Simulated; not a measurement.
# Bi2TeSe2 (Skippenite) (R-3m): notebook

The runs below take Bi2TeSe2 (Skippenite) through single point, equation of state, with PBE.

All numbers are computed with an electronic-structure code; they aren't measurements. Logs are shortened: lines on timing, memory, paths and dates and some standing lists are left out, and cuts for length are marked.

### 1 Starting point

The structure is trigonal, space group R-3m (No. 166). The conventional cell has a = 4.183 Å, b = 4.183 Å, c = 29.137 Å, α = 90.00°, β = 90.00°, γ = 120.00°. Around Bi (site symmetry 3m) lie 3 Se at 2.93 Å and 3 Te at 3.06 Å. Te (site symmetry -3m) is surrounded by 6 Bi at 3.06 Å. Around Se (site symmetry 3m) lie 3 Bi at 2.93 Å.

### 2 Single point, PBE, 27.67 Å³/atom (volume scaled by 0.94)

Contents of input.yaml:

```yaml
crystal:
  lattice:
    - [2.0488043464, 1.1828777409, 9.5140668165]
    - [-2.0488043464, 1.1828777409, 9.5140668165]
    - [0.0, -2.3657554818, 9.5140668165]
  atoms:
    - { symbol: Bi, position: [0.60194, 0.60194, 0.60194] }
    - { symbol: Bi, position: [0.39806, 0.39806, 0.39806] }
    - { symbol: Te, position: [0.0, 0.0, 0.0] }
    - { symbol: Se, position: [0.7884, 0.7884, 0.7884] }
    - { symbol: Se, position: [0.2116, 0.2116, 0.2116] }
hamiltonian:
  xc: pbe
  pseudopotentials: { kind: paw }
kpoints:
  mp_grid: { grid: [7, 7, 7] }
scf:
  occupations: { method: fermi_dirac, width: 0.05 }
output:
  forces: true
  stress: true
  eigenvalues: true
```

Potentials or basis: built-in PAW.

Launch:

```sh
dft run input.yaml --threads 2 --pin off --max-ram 5632MiB --backend cpu --events-out ev --progress --plain --runs-dir out
```

Output:

```text
Warning: RAYON_NUM_THREADS=2 ignored (pool sized by the plan → 2); use --threads N
basis.fft_grid_basis auto: the FFT boxes are laid along the combinations [[1, 0, -1], [0, 1, -1], [0, 0, 1]] of the cell's own vectors, 4.098, 4.098 and 9.804 Å long. The dense box has 30×30×72 points. Along the cell's own vectors, as sized, it would have 72×72×72, 5.76 times as many. Of the 12 symmetry operations that the crystal satisfies within crystal.symmetry.tolerance (time reversal apart; of a slab, those that keep its plane) the dense box along the cell's own vectors carries 12, and the one as laid loses 8 of those. basis.fft_grid_basis: typed keeps the cell's own vectors: state it where this run's energies or levels are differenced outside the engine with another run's, or held beside a run that keeps those vectors.
Engine: dft, aarch64-unknown-linux-gnu
Pseudopotentials: kind: paw
Pseudopotential: Bi, paw, valence charge 15, recommended cutoff 420 eV (normal), Bi.paw
Pseudopotential: Te, paw, valence charge 16, recommended cutoff 420 eV (normal), Te.paw
Pseudopotential: Se, paw, valence charge 16, recommended cutoff 420 eV (normal), Se.paw
Functional definition: PBE
  parameter kappa = 0.804
  parameter beta = 0.06672455060314922
  exchange = pbe_x(kappa = kappa, mu = beta*pi^2/3)
  correlation = pbe_c(beta = beta)
Crystal: 5 atoms, lattice volume = 138.343 Å³
Basis set: ecut = 420 eV, 2689 PW (Γ), FFT grids on a1−a3, a2−a3, a3, exchange–correlation on 60×60×144 points (8 copies of the dense FFT grid, shifted against one another)
Bands: 47, of which v1, the nominal top of the filled ones, is band 39 counted from 1 (38 counted from 0)
Symmetry: 12 space group operations
Space group: R-3m (ITA 166), of the structure as read, at distance tolerance 5.2e-5 Å
k-points: 44 of 343
Non-local potential: Bi, projectors of the file, l = 0: 2, l = 1: 2, l = 2: 2, l = 3: 2
Non-local potential: Te, projectors of the file, l = 0: 2, l = 1: 2, l = 2: 2, l = 3: 2
Non-local potential: Se, projectors of the file, l = 0: 2, l = 1: 2, l = 2: 3, l = 3: 1
PAW form: soft (Blöchl's): semilocal exchange-correlation on the pseudo side does not see the compensation charge
PAW one-centre angular grid: Bi, 590 points (default); XC on 64 Gauss nodes
PAW one-centre angular grid: Te, 590 points (default); XC on 64 Gauss nodes
PAW one-centre angular grid: Se, 590 points (default); XC on 64 Gauss nodes
Initial density: superposition of atomic densities (neutral atoms: chi_scale 0, normalization atom), corrected by the library's trained network
Initial wavefunctions: pseudopotential atomic-orbital guess
Functional: x = pbe(κ = 0.804, μ = 0.2195149727645171), c = pbe(β = 0.06672455060314922)
SCF iter   1: F=—  HF=-42711.879516 eV  |F-HF|=—  |Δ(HF+E_count)|=         —  Δρ=1.29e-3  dr2=7.41e-3  ethr=1.77e-3  ⟨swp⟩=8.6  Hψ=8881  notcnv=0  defer=8
preconditioner: auto → Resta (q_TF=auto, 2.480 Å⁻¹)  ε∞=4.1  [insulator: Δε(μ)=0.457 eV  Ē_g=9.446 eV  σ=0.050 eV  W_gap=0.98  n_scr=36 (ndim 8)  ℏωp=16.7 eV  f_vac=0.029  D(μ)=0.00/eV (n_scr^D=0)  ε∞_Penn≈4.1]
SCF iter   2: F=—  HF=-42711.877455 eV  |F-HF|=—  |Δ(HF+E_count)|=   2.06e-3  Δρ=7.10e-4  dr2=2.03e-3  ethr=9.50e-6  ⟨swp⟩=2.1  Hψ=3763  notcnv=0  defer=37
SCF iter   3: F=—  HF=-42711.877360 eV  |F-HF|=—  |Δ(HF+E_count)|=   9.54e-5  Δρ=4.16e-4  dr2=1.98e-4  ethr=2.60e-6  ⟨swp⟩=1.9  Hψ=2136  notcnv=0  defer=37
SCF iter   4: F=—  HF=-42711.877531 eV  |F-HF|=—  |Δ(HF+E_count)|=   1.71e-4  Δρ=1.15e-4  dr2=1.68e-5  ethr=2.54e-7  ⟨swp⟩=2.0  Hψ=3272  notcnv=0  defer=37
SCF iter   5: F=—  HF=-42711.877538 eV  |F-HF|=—  |Δ(HF+E_count)|=   7.02e-6  Δρ=5.27e-5  dr2=5.60e-6  ethr=2.15e-8  ⟨swp⟩=2.0  Hψ=3263  notcnv=0  defer=37
SCF iter   6: F=—  HF=-42711.877541 eV  |F-HF|=—  |Δ(HF+E_count)|=   3.05e-6  Δρ=1.04e-5  dr2=1.66e-7  ethr=7.18e-9  ⟨swp⟩=2.0  Hψ=3271  notcnv=0  defer=37
SCF iter   7: F=-42711.877541 eV  HF=-42711.877541 eV  |F-HF|=1.45e-8  |Δ(HF+E_count)|=   2.54e-7  Δρ=3.22e-6  dr2=1.92e-8  ethr=1.28e-10  ⟨swp⟩=10.6  Hψ=10164  notcnv=0
SCF 1 converged in 7 iterations: F = -42711.877541 eV  dr2 = 1.92e-8
SCF converged after 7 iterations
Free energy (F): -42711.877541 eV
Harris-Foulkes:  -42711.877541 eV  (|F-HF|=1.45e-8)
Internal energy: -42711.877486 eV  (E = F + TS)
E sigma→0 (E₀):  -42711.877513 eV
Entropy (-TS):   -0.000056 eV (-0.011 meV/atom)
Fermi energy:    10.714158 eV
--- Per-component energies (eV) ---
  E_band       = -1132.863692
  E_kinetic    = 1027.587985
  E_local      = -8887.979163  (includes V_loc(G=0)·N_el)
  E_nonlocal   = -377.111116
  E_hartree    = 4106.851734
  E_xc         = -640.264033
  E_vxc        = -595.246877  (∫ρ·V_xc dr)
  E_paw        = -29810.662097  (= ΣΔE_a)
  E_vpaw       = -513.825383  (= ΣTr[D̂ρ^β])
  E_aug_tail   = -0.002211  (compensation charges beyond the density's cutoff)
  E_ewald      = -8130.298583
  E_smearing   = -0.000056  (= −TS)
  E_closure    = 0.000000  (closes the sum)
  Σ components = -42711.877541   (vs F -42711.877541, Δ=0.00e0)
--- Forces (eV/Å), atoms counted from 1 ---
  atom   1  Bi     0.00000000     0.00000000    -1.98017427
  atom   2  Bi     0.00000000    -0.00000000     1.98017427
  atom   3  Te    -0.00000000    -0.00000000     0.00000000
  atom   4  Se    -0.00000000     0.00000000    -0.03369683
  atom   5  Se    -0.00000000    -0.00000000     0.03369683
  max |Σ_I F_I| component: 1.39e-17 eV/Å
--- Stress (GPa, compression-positive) ---
        9.639166       0.000000       0.000000
        0.000000       9.639166      -0.000000
        0.000000      -0.000000      10.208863
  P = ⅓ Tr σ = 9.8291 GPa (98.291 kbar)
--- Band table (eV; the first three rows and the last of 44) ---
  k-point 0: bands = ["-36.8780", "-36.8778", "-36.8760", "-36.8760", "-36.8751", "-36.8751", "-36.8644", "-36.8644", "-36.8643", "-36.8643", "-26.5868", "-26.5868", "-26.5829", "-26.5592", "-26.5592", "-12.7521", "-12.7521", "-12.7445", "-12.7445", "-12.7325", "-12.7293", "-12.7235", "-12.7235", "-12.7186", "-12.7186", "-4.3030", "-3.3108", "-2.2959", "0.4645", "2.4578", "8.2972", "8.3216", "8.3531", "8.3531", "8.7196", "8.7196", "9.3573", "9.3573", "10.4851", "10.9342", "11.4015", "11.4015", "12.7227", "13.2173", "13.2173", "15.7904", "16.5738"]
  k-point 1: bands = ["-36.8779", "-36.8778", "-36.8760", "-36.8759", "-36.8751", "-36.8750", "-36.8644", "-36.8644", "-36.8643", "-36.8643", "-26.5871", "-26.5869", "-26.5826", "-26.5592", "-26.5586", "-12.7569", "-12.7485", "-12.7480", "-12.7404", "-12.7301", "-12.7276", "-12.7239", "-12.7228", "-12.7203", "-12.7172", "-4.0886", "-3.1438", "-2.1497", "0.3964", "2.1650", "6.9443", "7.2977", "7.7471", "7.8337", "8.7118", "9.1534", "9.2723", "9.2959", "9.8439", "11.8883", "12.0220", "12.2543", "12.7276", "13.2636", "13.8299", "14.9984", "15.9558"]
  k-point 2: bands = ["-36.8779", "-36.8778", "-36.8760", "-36.8759", "-36.8752", "-36.8750", "-36.8644", "-36.8643", "-36.8643", "-36.8642", "-26.5875", "-26.5869", "-26.5819", "-26.5591", "-26.5572", "-12.7693", "-12.7590", "-12.7433", "-12.7341", "-12.7338", "-12.7268", "-12.7195", "-12.7159", "-12.7138", "-12.7121", "-3.4638", "-2.6986", "-1.7814", "0.0380", "1.3418", "5.4251", "6.7052", "6.7474", "7.0472", "7.9895", "8.1227", "9.2654", "9.3021", "9.9593", "11.7499", "12.1517", "12.4252", "13.8729", "13.9899", "14.1043", "15.4239", "16.6857"]
  k-point 43: bands = ["-36.8779", "-36.8778", "-36.8760", "-36.8759", "-36.8751", "-36.8750", "-36.8644", "-36.8644", "-36.8643", "-36.8643", "-26.5871", "-26.5869", "-26.5826", "-26.5592", "-26.5586", "-12.7569", "-12.7485", "-12.7480", "-12.7404", "-12.7300", "-12.7276", "-12.7239", "-12.7228", "-12.7203", "-12.7172", "-3.9859", "-3.4404", "-1.7561", "0.0092", "2.3855", "6.8493", "7.5565", "7.8094", "7.9348", "8.4373", "8.5177", "9.4417", "9.4636", "10.3006", "11.3234", "11.7573", "12.4015", "13.0615", "13.4517", "13.8733", "15.1793", "16.0890"]
```

Run time: 9.4 s. Hardware: 2 threads of Arm Neoverse V1, shared host; peak memory 0.55 GiB.

Results:

```
Free energy            : -42711.8775 eV
Pressure               : 9.8 GPa
Largest force          : 1.980 eV/Å
Band gap on the k mesh : 0.45 eV, direct
```

Caveat: odd divisions of the mesh miss points on the zone boundary, where band edges often lie, so the gap on the mesh can be too wide; spin-orbit coupling is left out, which as a rule narrows the gap of such compounds by several tenths of an eV; forces of over 1 eV/Å show positions far from the minimum, so gaps and moduli don't describe the material at rest.

### 3 Single point, PBE, 28.26 Å³/atom (volume scaled by 0.96)

Changes to input.yaml since step 2:

```diff
@@ -2,5 +2,5 @@
   lattice:
-    - [2.0488043464, 1.1828777409, 9.5140668165]
-    - [-2.0488043464, 1.1828777409, 9.5140668165]
-    - [0.0, -2.3657554818, 9.5140668165]
+    - [2.0632330214, 1.1912081403, 9.5810694946]
+    - [-2.0632330214, 1.1912081403, 9.5810694946]
+    - [0.0, -2.3824162806, 9.5810694946]
   atoms:
```

Potentials or basis: built-in PAW.

Launch:

```sh
dft run input.yaml --threads 2 --pin off --max-ram 5632MiB --backend cpu --events-out ev --progress --plain --runs-dir out
```

Wall time 10 s (2 threads of Arm Neoverse V1, shared host); peak memory 0.56 GiB.

Results (log left out):

```
Free energy            : -42712.0406 eV
Pressure               : 7.9 GPa
Largest force          : 1.935 eV/Å
Band gap on the k mesh : 0.47 eV, direct
```

Caveat: odd divisions of the mesh miss points on the zone boundary, where band edges often lie, so the gap on the mesh can be too wide; spin-orbit coupling is left out, which as a rule narrows the gap of such compounds by several tenths of an eV; forces of over 1 eV/Å show positions far from the minimum, so gaps and moduli don't describe the material at rest.

### 4 Single point, PBE, 28.85 Å³/atom (volume scaled by 0.98)

Changes to input.yaml since step 3:

```diff
@@ -2,5 +2,5 @@
   lattice:
-    - [2.0632330214, 1.1912081403, 9.5810694946]
-    - [-2.0632330214, 1.1912081403, 9.5810694946]
-    - [0.0, -2.3824162806, 9.5810694946]
+    - [2.0774626643, 1.1994236285, 9.647147924]
+    - [-2.0774626643, 1.1994236285, 9.647147924]
+    - [0.0, -2.3988472569, 9.647147924]
   atoms:
@@ -22 +22,5 @@
   eigenvalues: true
+  write_density: true
+  write_potential: true
+  elf: true
+  volumetric_format: npy
```

Launch:

```sh
dft run input.yaml --threads 2 --pin off --max-ram 5632MiB --backend cpu --events-out ev --progress --plain --runs-dir out
```

Run time: 15 s. Hardware: 2 threads of Arm Neoverse V1, shared host; peak memory 0.57 GiB.

Results (log left out):

```yaml
Free_energy: -42712.1708 eV
Pressure: 6.3 GPa
Largest_force: 1.893 eV/Å
Band_gap_on_the_k_mesh: 0.48 eV, direct
```

Caveat: odd divisions of the mesh miss points on the zone boundary, where band edges often lie, so the gap on the mesh can be too wide; spin-orbit coupling is left out, which as a rule narrows the gap of such compounds by several tenths of an eV; forces of over 1 eV/Å show positions far from the minimum, so gaps and moduli don't describe the material at rest.

### 5 Single point, PBE, 29.43 Å³/atom

Changes to input.yaml since step 4:

```diff
@@ -2,5 +2,5 @@
   lattice:
-    - [2.0774626643, 1.1994236285, 9.647147924]
-    - [-2.0774626643, 1.1994236285, 9.647147924]
-    - [0.0, -2.3988472569, 9.647147924]
+    - [2.0915, 1.207528088, 9.7123333333]
+    - [-2.0915, 1.207528088, 9.7123333333]
+    - [0.0, -2.415056176, 9.7123333333]
   atoms:
@@ -22,5 +22 @@
   eigenvalues: true
-  write_density: true
-  write_potential: true
-  elf: true
-  volumetric_format: npy
```

Launch:

```sh
dft run input.yaml --threads 2 --pin off --max-ram 5632MiB --backend cpu --events-out ev --progress --plain --runs-dir out
```

It took 11 s on 2 threads of Arm Neoverse V1, shared host; peak memory 0.57 GiB.

It converged, with:

```
Free energy            : -42712.2714 eV
Pressure               : 4.7 GPa
Largest force          : 1.853 eV/Å
Band gap on the k mesh : 0.49 eV, direct
```

Caveat: odd divisions of the mesh miss points on the zone boundary, where band edges often lie, so the gap on the mesh can be too wide; spin-orbit coupling is left out, which as a rule narrows the gap of such compounds by several tenths of an eV; forces of over 1 eV/Å show positions far from the minimum, so gaps and moduli don't describe the material at rest.

### 6 Single point, PBE, 30.02 Å³/atom (volume scaled by 1.02)

Changes to input.yaml since step 5:

```diff
@@ -2,5 +2,5 @@
   lattice:
-    - [2.0915, 1.207528088, 9.7123333333]
-    - [-2.0915, 1.207528088, 9.7123333333]
-    - [0.0, -2.415056176, 9.7123333333]
+    - [2.105351397, 1.2155251958, 9.7766552961]
+    - [-2.105351397, 1.2155251958, 9.7766552961]
+    - [0.0, -2.4310503916, 9.7766552961]
   atoms:
```

Potentials or basis: built-in PAW.

Launch:

```sh
dft run input.yaml --threads 2 --pin off --max-ram 5632MiB --backend cpu --events-out ev --progress --plain --runs-dir out
```

Run time: 11 s. Hardware: 2 threads of Arm Neoverse V1, shared host; peak memory 0.57 GiB.

It converged, with:

```
Free energy            : -42712.3455 eV
Pressure               : 3.4 GPa
Largest force          : 1.814 eV/Å
Band gap on the k mesh : 0.50 eV, direct
```

Caveat: odd divisions of the mesh miss points on the zone boundary, where band edges often lie, so the gap on the mesh can be too wide; spin-orbit coupling is left out, which as a rule narrows the gap of such compounds by several tenths of an eV; forces of over 1 eV/Å show positions far from the minimum, so gaps and moduli don't describe the material at rest.

### 7 Single point, PBE, 30.61 Å³/atom (volume scaled by 1.04)

Changes to input.yaml since step 6:

```diff
@@ -2,5 +2,5 @@
   lattice:
-    - [2.105351397, 1.2155251958, 9.7766552961]
-    - [-2.105351397, 1.2155251958, 9.7766552961]
-    - [0.0, -2.4310503916, 9.7766552961]
+    - [2.1190228931, 1.2234184377, 9.8401418497]
+    - [-2.1190228931, 1.2234184377, 9.8401418497]
+    - [0.0, -2.4468368755, 9.8401418497]
   atoms:
@@ -22 +22,5 @@
   eigenvalues: true
+  write_density: true
+  write_potential: true
+  elf: true
+  volumetric_format: npy
```

Launch:

```sh
dft run input.yaml --threads 2 --pin off --max-ram 5632MiB --backend cpu --events-out ev --progress --plain --runs-dir out
```

Wall time 17 s (2 threads of Arm Neoverse V1, shared host); peak memory 0.6 GiB.

It converged, with:

| Item | Value |
| --- | --- |
| Free energy | -42712.3955 eV |
| Pressure | 2.1 GPa |
| Largest force | 1.778 eV/Å |
| Band gap on the k mesh | 0.51 eV, direct |

Caveat: odd divisions of the mesh miss points on the zone boundary, where band edges often lie, so the gap on the mesh can be too wide; spin-orbit coupling is left out, which as a rule narrows the gap of such compounds by several tenths of an eV; forces of over 1 eV/Å show positions far from the minimum, so gaps and moduli don't describe the material at rest.

### 8 Single point, PBE, 31.20 Å³/atom (volume scaled by 1.06)

Changes to input.yaml since step 7:

```diff
@@ -2,5 +2,5 @@
   lattice:
-    - [2.1190228931, 1.2234184377, 9.8401418497]
-    - [-2.1190228931, 1.2234184377, 9.8401418497]
-    - [0.0, -2.4468368755, 9.8401418497]
+    - [2.1325202181, 1.231211122, 9.9028196023]
+    - [-2.1325202181, 1.231211122, 9.9028196023]
+    - [0.0, -2.4624222439, 9.9028196023]
   atoms:
@@ -22,5 +22 @@
   eigenvalues: true
-  write_density: true
-  write_potential: true
-  elf: true
-  volumetric_format: npy
```

Launch:

```sh
dft run input.yaml --threads 2 --pin off --max-ram 5632MiB --backend cpu --events-out ev --progress --plain --runs-dir out
```

It took 11 s on 2 threads of Arm Neoverse V1, shared host; peak memory 0.58 GiB.

It converged, with:

* Free energy: -42712.4239 eV
* Pressure: 1.0 GPa
* Largest force: 1.743 eV/Å
* Band gap on the k mesh: 0.52 eV, direct

Caveat: odd divisions of the mesh miss points on the zone boundary, where band edges often lie, so the gap on the mesh can be too wide; spin-orbit coupling is left out, which as a rule narrows the gap of such compounds by several tenths of an eV; forces of over 1 eV/Å show positions far from the minimum, so gaps and moduli don't describe the material at rest.

### 9 Equation of state, PBE

Potentials or basis: built-in PAW.

No new run: the results of the series are fitted here.

What came out:

| Property | Result |
| --- | --- |
| Equilibrium volume | 31.78 Å³/atom (rough: see the caveat) |
| Bulk modulus at fixed shape and positions | 52 GPa (rough) |

Energy against volume, from the lowest point:
```
volume (Å³/atom)  energy (meV/atom)
          27.669             109.27
          28.257              76.67
          28.846              50.62
          29.435              30.49
          30.023              15.68
          30.612               5.67
          31.201               0.00
```

Caveat: the minimum lies near or beyond the end of the volumes run; the cell was scaled at fixed shape and fractional positions, which overstates the stiffness of a crystal with free parameters, most of all of layers and chains; spin-orbit coupling is left out, which moves the levels of the heavy elements.
